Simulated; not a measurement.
The system is CuPt.

```
Pt Cu
1.0
     1.36230    0.78652    4.24445
    -1.36230    0.78652    4.24445
     0.00000   -1.57305    4.24445
Pt Cu
1 1
Direct
  0.50000 0.50000 0.50000
  0.00000 0.00000 0.00000
```

The cell comes from a database or a generator and needn't be the stable form of this composition.

Base run:

| Item | Value |
| --- | --- |
| Program | unnamed code |
| Functional | LDA |
| Potentials or basis | built-in PAW |
| Cutoff | 420 eV (not typed: the program's choice for these potentials) |
| k mesh | 11 × 11 × 11 |
| Occupations | gaussian, width 0.05 eV |
| Spin | no spin polarisation |

Its results: band gap on the k mesh none (metal or under the smearing width); pressure -9.6 GPa.

The run is repeated on the same cell with these changes: functional from LDA to RPBE; occupations from gaussian, width 0.05 eV to gaussian, width 0.1 eV. What comes out?

Band gap on the k mesh none (metal or under the smearing width); pressure 10.2 GPa.

Caveats: the PAW data sets come from PBE, with cores solved anew for the run's functional, which leaves a small shift of forces and pressure.

Wall times with 2 atoms in the input: LDA single point, 2.7 s; RPBE single point, 3.1 s. They ran on 2 threads of Arm Neoverse V1. Each time covers all that its run computed. The hosts were shared, so the times are rough. The program was a development build.
